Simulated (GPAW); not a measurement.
# AlAs in GPAW: the effect of functional

The system is AlAs.

```xyz
2
Lattice="0.0000 2.8304 2.8304 2.8304 0.0000 2.8304 2.8304 2.8304 0.0000" Properties=species:S:1:pos:R:3 pbc="T T T"
As    4.2456    4.2456    4.2456
Al    0.0000    0.0000    0.0000
```

Alike in all runs:

* Program: GPAW 26.7.0
* Task: dielectric tensor
* Cutoff: 400 eV
* Basis: pw
* k mesh: 7 × 7 × 7
* Occupations: fermi-dirac, width 0.001 eV
* Spin: no spin polarisation

| functional | potentials or basis | dielectric constant (mean) |
| --- | --- | --- |
| RPBE | the program's PAW data sets (release 1.2.1) made for this functional | 8.24 |
| GLLB-SC | the program's PAW data sets (release 1.2.1) made for this functional | 7.43 |
| LDA | the program's PAW data sets (release 1.2.1) made for this functional | ? |
| AM05 | PAW data sets generated in the run's folder for this functional | 8.61 |
| PBEsol | PAW data sets generated in the run's folder for this functional | 8.78 |

Question: What does the run with functional LDA give?

Answer: Dielectric constant 8.89 mean.

Caveats: the long-wavelength limit can be off by a per cent or two; a model potential gives levels but no total energy (some runs); response on these states lacks terms of the Hamiltonian (some runs).

Runs at the PBE level aren't shown here.

Timing: 5 timed runs behind this (inputs of 2 atoms) took 99 s to 1.9 min of wall time each (median 1.7 min), on one thread of Arm Neoverse V1. The hosts were shared, so the times are rough.
